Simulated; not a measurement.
The system is HfBe2.

```xyz
3
Lattice="3.7795 0.0000 0.0000 -1.8898 3.2731 0.0000 0.0000 0.0000 3.1700" Properties=species:S:1:pos:R:3 pbc="T T T"
Hf    0.0000    0.0000    0.0000
Be    1.8898    1.0910    1.5850
Be    0.0000    2.1821    1.5850
```

The cell comes from a database or a generator and needn't be the stable form of this composition.

```yaml
Program: an electronic-structure code
Task: single point
Functional: PBEsol
Potentials_or_basis: built-in PAW
Cutoff: "420 eV (not typed: the program's choice for these potentials)"
k_mesh: 8 × 8 × 8
Occupations: fermi-dirac, width 0.05 eV
Spin: no spin polarisation
```

On this cell: pressure -2.4 GPa; largest force under 0.003 eV/Å; band gap on the k mesh none (metal or under the smearing width).

The same run follows on a disturbed copy (atoms moved at random, drawn with an rms of 0.05 Å):

```
Hf Be
1.0
     3.77950    0.00000    0.00000
    -1.88975    3.27314    0.00000
     0.00000    0.00000    3.16996
Hf Be
1 2
Cartesian
  0.0178 -0.0384 -0.0137
  1.8385 1.0849 1.5643
  -0.0306 2.2079 1.5837
```

**Question.** What does the disturbed cell give?

**Answer.** The energy (extrapolated to zero smearing) moves by +9.8 meV/atom; pressure -2.1 GPa; largest force 0.634 eV/Å; band gap on the k mesh none (metal or under the smearing width).

Forces in eV/Å, atoms in the order of the input:
```
Hf  -0.501  0.388  0.021
Be   0.352  0.007  0.054
Be   0.149 -0.395 -0.075
```

Stress tensor (GPa, compression positive):
```
-1.59  0.15 -0.02
 0.15 -1.88  0.02
-0.02  0.02 -2.87
```

Caveats: the PAW data sets come from PBE, with cores solved anew for the run's functional, which leaves a small shift of forces and pressure.

Of two timed runs behind this (PBEsol single point; inputs of 3 atoms), the shorter took 1.1 s of wall time and the longer 7.4 s, on 2 threads of Intel Xeon 6975P-C (Granite Rapids). Launch command: `dft run input.yaml --threads 2 --pin off --max-ram 5632MiB --backend cpu --events-out ev --progress --plain --runs-dir out`. The hosts were shared, and the program was a development build.
